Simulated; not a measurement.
Method: DFT r2SCAN, scalar-relativistic, plane waves, PAW.

Structure of Li3BrO:

```
CELL_PARAMETERS angstrom
3.95284 0.00000 0.00000
0.00000 3.95284 0.00000
0.00000 0.00000 3.95284
ATOMIC_POSITIONS crystal
Li 0.50000 0.00000 0.00000
Li 0.00000 0.50000 0.00000
Li 0.00000 0.00000 0.50000
Br 0.50000 0.50000 0.50000
O 0.00000 0.00000 0.00000
```

Settings: cutoff 500 eV, Γ-centred mesh 6×6×6 on the computed 5-atom cell, Gaussian smearing of 0.02 eV; no spin polarisation.

Levels along Γ–X–M–Γ–R–X | R–M, in eV from a zero inside the gap, sorted by energy at each point. Points in fractions of the primitive reciprocal vectors: Γ (0.000 0.000 0.000), X (0.000 0.500 0.000), M (0.500 0.500 0.000), R (0.500 0.500 0.500).
```tsv
point	k (1/Å, with 2π)	band 8	band 9	band 10	band 11	band 12	band 13	band 14
Γ	0.000	-5.64	-3.00	-3.00	-3.00	2.81	4.19	4.19
-	0.114	-5.62	-3.06	-3.03	-3.03	2.91	4.17	4.34
-	0.227	-5.54	-3.19	-3.10	-3.10	3.16	4.10	4.80
-	0.341	-5.42	-3.33	-3.22	-3.22	3.46	4.01	5.56
-	0.454	-5.26	-3.46	-3.38	-3.38	3.78	3.92	6.52
-	0.568	-5.09	-3.55	-3.55	-3.54	3.83	4.06	6.72
-	0.681	-4.94	-3.70	-3.70	-3.59	3.78	4.28	6.52
X	0.795	-4.88	-3.77	-3.77	-3.60	3.76	4.36	6.45
-	0.908	-4.86	-3.76	-3.71	-3.49	3.82	4.38	6.22
-	1.022	-4.83	-3.73	-3.54	-3.26	3.73	4.75	5.76
-	1.135	-4.77	-3.69	-3.30	-3.04	3.44	5.25	5.55
-	1.249	-4.71	-3.65	-3.04	-2.85	3.11	4.79	5.79
-	1.363	-4.66	-3.61	-2.81	-2.71	2.83	4.42	5.58
-	1.476	-4.62	-3.58	-2.64	-2.62	2.65	4.17	5.45
M	1.589	-4.60	-3.57	-2.58	-2.58	2.58	4.09	5.40
-	1.750	-4.63	-3.59	-2.73	-2.61	2.71	4.26	5.50
-	1.911	-4.75	-3.58	-3.10	-2.68	2.98	4.77	5.79
-	2.071	-4.97	-3.50	-3.50	-2.77	3.29	5.53	6.26
-	2.232	-5.22	-3.70	-3.35	-2.86	3.50	5.12	5.84
-	2.392	-5.44	-3.52	-3.18	-2.94	3.41	4.45	4.97
-	2.553	-5.59	-3.17	-3.05	-2.99	3.01	4.23	4.40
Γ	2.713	-5.64	-3.00	-3.00	-3.00	2.81	4.19	4.19
-	2.910	-5.51	-3.27	-3.01	-3.01	3.11	4.37	4.37
-	3.107	-5.29	-3.68	-3.05	-3.05	3.81	4.84	4.84
-	3.304	-5.53	-3.53	-3.13	-3.13	4.62	5.39	5.39
-	3.500	-5.99	-3.23	-3.23	-3.09	4.70	5.70	5.74
-	3.697	-6.27	-3.35	-3.35	-3.00	4.67	5.94	5.94
-	3.893	-6.37	-3.43	-3.43	-3.28	5.47	6.11	6.11
R	4.090	-6.40	-3.46	-3.46	-3.46	6.18	6.18	6.18
-	4.251	-6.34	-3.48	-3.37	-3.37	5.70	6.01	6.19
-	4.411	-6.17	-3.52	-3.17	-3.14	5.00	5.48	6.21
-	4.572	-5.90	-3.58	-3.05	-2.91	4.62	4.84	6.11
-	4.732	-5.57	-3.65	-3.12	-2.84	4.41	4.71	5.26
-	4.893	-5.23	-3.71	-3.37	-3.03	4.30	4.49	5.23
-	5.053	-4.97	-3.75	-3.65	-3.39	3.96	4.33	5.99
X	5.214	-4.88	-3.77	-3.77	-3.60	3.76	4.36	6.45
R	5.214	-6.40	-3.46	-3.46	-3.46	6.18	6.18	6.18
-	5.328	-6.33	-3.47	-3.42	-3.42	5.97	6.11	6.11
-	5.441	-6.13	-3.48	-3.29	-3.29	5.52	5.93	5.93
-	5.555	-5.81	-3.50	-3.11	-3.11	5.05	5.42	5.75
-	5.668	-5.43	-3.53	-2.92	-2.92	4.35	4.65	5.59
-	5.782	-5.03	-3.55	-2.74	-2.74	3.44	4.34	5.48
-	5.895	-4.72	-3.57	-2.63	-2.63	2.81	4.15	5.42
M	6.009	-4.60	-3.57	-2.58	-2.58	2.58	4.09	5.40
```

Run time: the r2SCAN single point behind this (5 atoms in its input) took 36 s (wall time) on one thread (processor not recorded). The program was a development build.
